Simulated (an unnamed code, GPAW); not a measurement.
Given: the input of a run of the unnamed code on Hf2AlSi. The cell comes from a database or a generator and needn't be the stable form of this composition.

File input.yaml:

```yaml
crystal:
  lattice:
    - [3.827678, 0.0, 0.0]
    - [0.0, 1.890086, 5.042673]
    - [0.0, -1.890086, 5.042673]
  atoms:
    - { symbol: Hf, position: [0.0, 0.14667, 0.14667] }
    - { symbol: Hf, position: [0.5, 0.853821, 0.853821] }
    - { symbol: Si, position: [0.0, 0.421172, 0.421172] }
    - { symbol: Al, position: [0.5, 0.578337, 0.578337] }
kpoints:
  mp_grid: { grid: [7, 8, 8] }
scf:
  occupations: { method: fermi_dirac, width: 0.05 }
hamiltonian:
  xc: pbesol
  pseudopotentials: { kind: all_electron, lapw: { basis_error: 0.001 } }
output:
  forces: true
  stress: true
  eigenvalues: true
  populations: true
```

Potentials or basis: all-electron LAPW, scalar-relativistic.

Command:

```console
$ dft run input.yaml --threads 2 --pin off --max-ram 8192MiB --backend cpu --events-out ev --progress --plain --runs-dir out
```

**Question.** What does the same run look like in GPAW 26.7.0 (ASE script)? Potentials or basis there: PAW data sets generated for this functional, cutoff 600 eV.

**Answer.** As run (cutoffs and basis follow the program's own potentials, and thresholds, step limits or extra output files can differ):

The input run.py:

```python
from ase import Atoms
from ase.dft.bandgap import bandgap
from ase.io import write
from ase.units import GPa
from gpaw import GPAW, PW, setup_paths

setup_paths.insert(0, '.')

atoms = Atoms(['Hf', 'Hf', 'Si', 'Al'],
              cell=[[3.827678, 0.0, 0.0],
                    [0.0, 1.890086, 5.042673],
                    [0.0, -1.890086, 5.042673]],
              scaled_positions=[[0.0, 0.14667, 0.14667],
                                [0.5, 0.853821, 0.853821],
                                [0.0, 0.421172, 0.421172],
                                [0.5, 0.578337, 0.578337]],
              pbc=True)

calc = GPAW(mode=PW(600),
            xc='PBEsol',
            kpts={'size': (7, 8, 8), 'gamma': True},
            occupations={'name': 'fermi-dirac', 'width': 0.05},
            nbands=31,
            convergence={'density': 1e-05, 'energy': 1e-05},
            maxiter=150,
            txt='gpaw.txt')
atoms.calc = calc
energy = atoms.get_potential_energy()
forces = atoms.get_forces()
stress = atoms.get_stress()
calc.write('gs.gpw')
write('result.traj', atoms)
print(f'Energy: {energy:.6f} eV')
print('Forces (eV/A):')
print(forces.round(4))
print('Stress (GPa):', (stress / GPa).round(3))
print('Fermi level:', round(calc.get_fermi_level(), 4), 'eV')
print(f'Gap: {bandgap(calc)[0]:.4f} eV, direct: {bandgap(calc, direct=True)[0]:.4f} eV')
```

Potentials or basis: PAW data sets generated in the run's folder for this functional, pw.

Launch:

```bash
$ gpaw-setup -f PBEsol Al Hf Si
$ OMP_NUM_THREADS=1 python run.py
```

Both were run:

|  | unnamed code | GPAW |
| --- | --- | --- |
| Pressure | -4.0 GPa | -3.4 GPa |
| Largest force | 0.095 eV/Å | 0.094 eV/Å |

Where the unnamed code's input types no cutoff or centring, it takes its own default and a Γ-centred mesh.

Pressure is positive in compression.

Wall times with 4 atoms in the input: PBEsol single point in the unnamed code, 1.9 min on 2 threads of AMD EPYC 7R43 (Zen 3). Time covers all that its run computed. The hosts were shared with other jobs. The unnamed code was a development build.
